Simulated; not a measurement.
This script for a convergence test of the plane-wave cutoff of Fe, space group Im-3m with the Python package of the program (0.2.0) holds a mistake.

`ecut.py`:
```python
"""Convergence of Fe with the plane-wave cutoff."""

import dft as az
import matplotlib.pyplot as plt
from pymatgen.core import Lattice, Structure
from pymatgen.io.ase import AseAtomsAdaptor

pmg_structure = Structure(
    Lattice([[-1.443, 1.443, 1.443], [1.443, -1.443, 1.443], [1.443, 1.443, -1.443]]),
    ["Fe"],
    [
        [0.0, 0.0, 0.0],
    ],
)
xtal = az.Crystal.from_ase(AseAtomsAdaptor.get_atoms(pmg_structure)).moments(Fe=3.5)

calculation = (
    xtal.calculation()
    .functional("pbe")
    .kpoints(1, 1, 1)
    .occupations("Fermi-Dirac", width=0.1)
    .spin(az.SpinTreatment.COLLINEAR)
    .scf(max_iterations=75)
    .stress()
)

rows = []
for value in [250, 300, 350, 400, 450]:
    rep = calculation.basis(value).run(threads=1).report
    rows.append((value, rep["free_energy_ev"] / len(rep["lattice"]["sites"]), rep["n_iterations"], sum(rep["stress_gpa"][i][i] for i in range(3)) / 3, rep["magnetization_mub"], rep["n_pw"]))

print(" cutoff (eV)   F/atom (eV)    iterations       P (GPa)  moment (muB)   plane waves")
for row in rows:
    print(f"{str(row[0]):>12s}  {row[1]:12.5f}  {row[2]:12d}  {row[3]:12.3f}  {row[4]:12.3f}  {row[5]:12d}")

# the last row is the reference
for row in rows[:-1]:
    shift = 1000 * (row[1] - rows[-1][1])
    print(f"{row[0]}: {shift:+.2f} meV/atom" + ("  (within 5 meV)" if abs(shift) < 5 else ""))
plt.figure(figsize=(4.5, 3))
plt.plot([str(row[0]) for row in rows], [1000 * (row[1] - rows[-1][1]) for row in rows], "o-")
plt.xlabel("cutoff (eV)")
plt.ylabel("F - F(last) (meV/atom)")
plt.tight_layout()
plt.savefig("ecut.png", dpi=100)
```

`python ecut.py` gives:
```text
DeckWarning: basis.ecutwfc = 250 eV is below the records' recommended 420 eV, and the density's cutoff is lower with it unless basis.ecutrho_ratio is high enough to keep the records' density cutoff: compare with a run at a higher cutoff
RunWarning: this result is not held to the crystal's symmetry: a search behind the close, the SCF from the whole filling of its shells under DFT+U, one down a way that the close's least curvature [...]
DeckWarning: basis.ecutwfc = 300 eV is below the records' recommended 420 eV, and the density's cutoff is lower with it unless basis.ecutrho_ratio is high enough to keep the records' density cutoff: compare with a run at a higher cutoff
DeckWarning: basis.ecutwfc = 350 eV is below the records' recommended 420 eV, and the density's cutoff is lower with it unless basis.ecutrho_ratio is high enough to keep the records' density cutoff: compare with a run at a higher cutoff
DeckWarning: basis.ecutwfc = 400 eV is below the records' recommended 420 eV, and the density's cutoff is lower with it unless basis.ecutrho_ratio is high enough to keep the records' density cutoff: compare with a run at a higher cutoff
 cutoff (eV)   F/atom (eV)    iterations       P (GPa)  moment (muB)   plane waves
         250   -4480.98801             6        60.286         4.000            87
         300   -4488.36163             5        22.349         4.000           141
         350   -4488.61982             6        22.440         4.000           177
         400   -4488.64677             6        22.598         4.000           225
         450   -4488.64811             5        22.495         4.000           249
250: +7660.10 meV/atom
300: +286.48 meV/atom
350: +28.29 meV/atom
400: +1.34 meV/atom  (within 5 meV)
```
(Warnings from the package without file and line, shortened.)

The script ran to its end, but the result can't be trusted. Why?

The fault: a single k-point is too coarse for this small cell. The change:

```diff
--- before
+++ after
@@ -19,3 +19,3 @@
     .functional("pbe")
-    .kpoints(1, 1, 1)
+    .kpoints(mesh=(13, 13, 13))
     .occupations("Fermi-Dirac", width=0.1)
```

With that change:

`python ecut.py` gives:
```text
DeckWarning: basis.ecutwfc = 250 eV is below the records' recommended 420 eV, and the density's cutoff is lower with it unless basis.ecutrho_ratio is high enough to keep the records' density cutoff: compare with a run at a higher cutoff
DeckWarning: basis.ecutwfc = 300 eV is below the records' recommended 420 eV, and the density's cutoff is lower with it unless basis.ecutrho_ratio is high enough to keep the records' density cutoff: compare with a run at a higher cutoff
DeckWarning: basis.ecutwfc = 350 eV is below the records' recommended 420 eV, and the density's cutoff is lower with it unless basis.ecutrho_ratio is high enough to keep the records' density cutoff: compare with a run at a higher cutoff
DeckWarning: basis.ecutwfc = 400 eV is below the records' recommended 420 eV, and the density's cutoff is lower with it unless basis.ecutrho_ratio is high enough to keep the records' density cutoff: compare with a run at a higher cutoff
 cutoff (eV)   F/atom (eV)    iterations       P (GPa)  moment (muB)   plane waves
         250   -4477.61717             9         8.091         2.535            87
         300   -4480.10348             9        -5.356         2.252           141
         350   -4480.44875             9        -9.068         2.262           177
         400   -4480.47709             9        -9.211         2.257           225
         450   -4480.47859             9        -9.221         2.257           249
250: +2861.42 meV/atom
300: +375.11 meV/atom
350: +29.84 meV/atom
400: +1.50 meV/atom  (within 5 meV)
```
(Warnings from the package without file and line.)

Notes:
- The magnetic order follows from the starting moments and needn't be the lowest.
- The mesh is modest for a metal, so energies can be off by several to tens of meV an atom and pressures by half a GPa or more; differences at equal mesh fare better.
- The overall sign of a collinear moment is arbitrary, and semilocal functionals can give small moments to compounds that are paramagnetic.
- Of the deposited cell: the entry's cell lengths or inner coordinates differ somewhat from later room-temperature determinations.
- Pressure is positive in compression.
- Shifts are counted from the last row, which is itself no proven limit.
- It ran for 20 s on 1 thread of Arm Neoverse N1, with other jobs on the host, peak memory 0.44 GiB.
